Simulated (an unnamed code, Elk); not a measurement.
CuI at several volumes, all electrons

```xyz
4
Lattice="4.3100 0.0000 0.0000 -2.1550 3.7326 0.0000 0.0000 0.0000 7.0900" Properties=species:S:1:pos:R:3 pbc="T T T"
Cu    0.0000    2.4884    0.0000
Cu    2.1550    1.2442    3.5450
I     0.0000    2.4884    2.7296
I     2.1550    1.2442    6.2747
```

Atoms are numbered in the order listed.

The cell is COD entry 9008867, as deposited and not checked against the literature; nothing was relaxed.

No spin–orbit coupling, which matters for the heavy atoms here.

All numbers below come from DFT, PBE, all-electron APW+lo, Dirac cores, scalar-relativistic bands (Elk 11.2.3 with local patches).

Sampling and basis: a Γ-centred 9×9×5 k mesh, Fermi–Dirac smearing of 0.0544 eV, R·Kmax = 8 on the mean sphere radius, lmax = 10, no spin polarisation; the unnamed code's LAPW agrees with Elk's plain run of this crystal within 0.15 eV in the gap (where the two part, Elk's levels and gaps are left out).

Sphere radii are held at Cu 2.18, I 2.37 bohr in all runs.

```json
{"run": "V/V(cell) = 0.94", "gap on the k mesh (eV)": "1.26", "sphere charge Cu1 (e)": "27.750", "sphere charge I3 (e)": "50.228"}
{"run": "V/V(cell) = 0.96", "gap on the k mesh (eV)": "?", "sphere charge Cu1 (e)": "27.735", "sphere charge I3 (e)": "50.219"}
{"run": "V/V(cell) = 0.98", "gap on the k mesh (eV)": "1.14", "sphere charge Cu1 (e)": "27.721", "sphere charge I3 (e)": "50.210"}
{"run": "V/V(cell) = 0.99", "gap on the k mesh (eV)": "1.12", "sphere charge Cu1 (e)": "27.714", "sphere charge I3 (e)": "50.206"}
{"run": "V/V(cell) = 1", "gap on the k mesh (eV)": "1.09", "sphere charge Cu1 (e)": "27.708", "sphere charge I3 (e)": "50.202"}
{"run": "V/V(cell) = 1.01", "gap on the k mesh (eV)": "1.06", "sphere charge Cu1 (e)": "27.702", "sphere charge I3 (e)": "50.198"}
{"run": "V/V(cell) = 1.02", "gap on the k mesh (eV)": "1.04", "sphere charge Cu1 (e)": "27.696", "sphere charge I3 (e)": "50.195"}
{"run": "V/V(cell) = 1.04", "gap on the k mesh (eV)": "?", "sphere charge Cu1 (e)": "27.684", "sphere charge I3 (e)": "50.188"}
{"run": "V/V(cell) = 1.06", "gap on the k mesh (eV)": "?", "sphere charge Cu1 (e)": "27.674", "sphere charge I3 (e)": "50.182"}
```

**Question.** Give the missing entry: row "V/V(cell) = 1.06", column "gap on the k mesh (eV)".

**Answer.** 0.95.

**Question.** Fill in "gap on the k mesh (eV)" for the row "V/V(cell) = 0.96".

**Answer.** 1.20.

**Question.** What belongs in the row "V/V(cell) = 1.04", column "gap on the k mesh (eV)"?

**Answer.** 0.99.

Wall-clock times with 4 atoms in the input: unnamed code, 6.3 min, on one thread (where recorded). Some hosts were shared, so the times are rough. The unnamed code was a development build.
